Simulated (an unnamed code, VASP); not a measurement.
# Tl: VASP beside the unnamed code

```
CELL_PARAMETERS angstrom
0.00000 2.16500 2.16500
2.16500 0.00000 2.16500
2.16500 2.16500 0.00000
ATOMIC_POSITIONS crystal
Tl 0.00000 0.00000 0.00000
```

Alike in both runs: task electric field gradients; functional PBE; k mesh 16 × 16 × 16; occupations fermi-dirac, width 0.05 eV; no spin polarisation.

|  | VASP | unnamed code |
| --- | --- | --- |
| version | VASP 6.6.1 | unnamed code |
| potentials or method | VASP PAW PBE potentials, release 64 (Tl_d) | PAW with the unnamed code's default frozen-core files, scalar-relativistic |
| plane-wave cutoff (eV) | 520 | 420 |
| valence electrons in the cell | 13 | 13 |

```tsv
	VASP	unnamed code	unnamed code less VASP
Vzz of the field gradient on the site that differs most (V/Å²)	0.0	0.0	0.00
```

The unnamed code warned: «gradients_without_spin_orbit».

 The runs have no spin-orbit coupling, so splittings on Tl are missing.

Cost of the runs:

- unnamed code: 10 s of wall time on 1 thread of an Intel Xeon Platinum 8259CL (Skylake/Cascade Lake), started by `dft run input.yaml --threads 1 --pin off --max-ram 2048MiB --backend cpu --events-out ev --progress --plain --runs-dir out`.

Each time is that of a single run on a host shared with other jobs, which can slow it. A run may also have computed things that aren't shown. The unnamed code was a development build.
